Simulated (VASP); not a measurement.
ScAs:

```
CELL_PARAMETERS angstrom
0.00000 2.73200 2.73200
2.73200 0.00000 2.73200
2.73200 2.73200 0.00000
ATOMIC_POSITIONS crystal
As 0.50000 0.50000 0.50000
Sc 0.00000 0.00000 0.00000
```

| Quantity | Value |
| --- | --- |
| Program | VASP 6.6.1 |
| Task | single point |
| Functional | PBE |
| Potentials or basis | VASP PAW PBE potentials, release 64 (As, Sc_sv) |
| Cutoff | 520 eV |
| k mesh | 8 × 8 × 8 |
| Occupations | fermi-dirac, width 0.05 eV |
| Spin | no spin polarisation |

On this cell: pressure 1.3 GPa; largest force zero by symmetry; band gap on the k mesh none (metal or under the smearing width).

The same run follows on a disturbed copy (atoms moved at random, drawn with an rms of 0.05 Å):

```
As Sc
1.0
     0.00000    2.73200    2.73200
     2.73200    0.00000    2.73200
     2.73200    2.73200    0.00000
As Sc
1 1
Direct
  0.48742 0.50239 0.50138
  0.01640 0.99181 0.99242
```

**Question.** What changes?

**Answer.** The energy (extrapolated to zero smearing) moves by +12.4 meV/atom; pressure 1.6 GPa; largest force 0.537 eV/Å; band gap on the k mesh none (metal or under the smearing width).

Forces in eV/Å, atoms in the order of the input:
```
As  -0.314  0.321  0.295
Sc   0.314 -0.321 -0.295
```

Stress tensor (GPa, compression positive):
```
 1.57  0.16  0.14
 0.16  1.59 -0.15
 0.14 -0.15  1.54
```

Run times: of two timed runs behind this (PBE single point; inputs of 2 atoms), the shorter took 17 s of wall time and the longer 3 min, on one MPI rank of Intel Xeon Platinum 8488C (Sapphire Rapids). Launch command: `mpirun -np 1 vasp_std > vasp.out`. The hosts were shared with other jobs, which can slow a run.
